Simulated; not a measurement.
# Calculated electric field gradients for YbH₂

The cell is a structure deposited in the COD, its atoms then relaxed with PBE in this cell.

Space group Pnma (No. 62); a = 5.8710, b = 3.5610, c = 6.7630 Å.

```csv
site,Wyckoff,site symmetry,x,y,z
Yb,4c,.m.,0.7417,0.7500,0.1110
H5,4c,.m.,0.8578,0.7500,0.4287
H9,4c,.m.,0.9714,0.7500,0.8223
```

One atom of each set is listed.

Level of theory: DFT, r2SCAN, plane waves and PAW, scalar-relativistic, 500 eV cutoff, Γ-centred 6×9×5 k-points, Fermi–Dirac smearing 0.05 eV.

V_zz is the principal component of the electric field gradient with the largest magnitude, η = (V_xx − V_yy)/V_zz and C_Q = eQV_zz/h.

173Yb: I = 5/2, Q = 2800 mb; H-2: I = 1, Q = 2.858 mb. Q values from Pyykkö, Mol. Phys. 116, 1328 (2018).

**Question.** What field gradients does the calculation give at each kind of site?

**Answer.** 

| site | atoms | first shell | V_zz (10²¹ V/m²) | η | C_Q (MHz) |
| --- | --- | --- | --- | --- | --- |
| Yb | 4 | 9 H at 2.24–2.60 Å | -6.11 | 0.79 | -414 |
| H5 | 4 | 4 Yb at 2.24–2.27 Å | 0.10 | 0.86 | 0.007 |
| H9 | 4 | 5 Yb at 2.37–2.60 Å | -0.044 | 0.55 | -0.003 |

Without spin–orbit coupling the gradients at and beside Yb can be off by some per cent, at some sites by more. With a gap of 0.4 eV on this mesh, small gradients can still move by 0.1 × 10²¹ V/m² or more as the k-mesh gets denser.

Cost: the run behind this (12 atoms in its input) took 64 s of wall time on one thread of Intel Xeon Platinum 8488C (Sapphire Rapids). Launch command: `dft run input.yaml --threads 1 --pin off --max-ram 3072MiB --backend cpu --events-out ev --progress --plain --runs-dir out`. The host was shared, so the time is rough. The program was a development build.
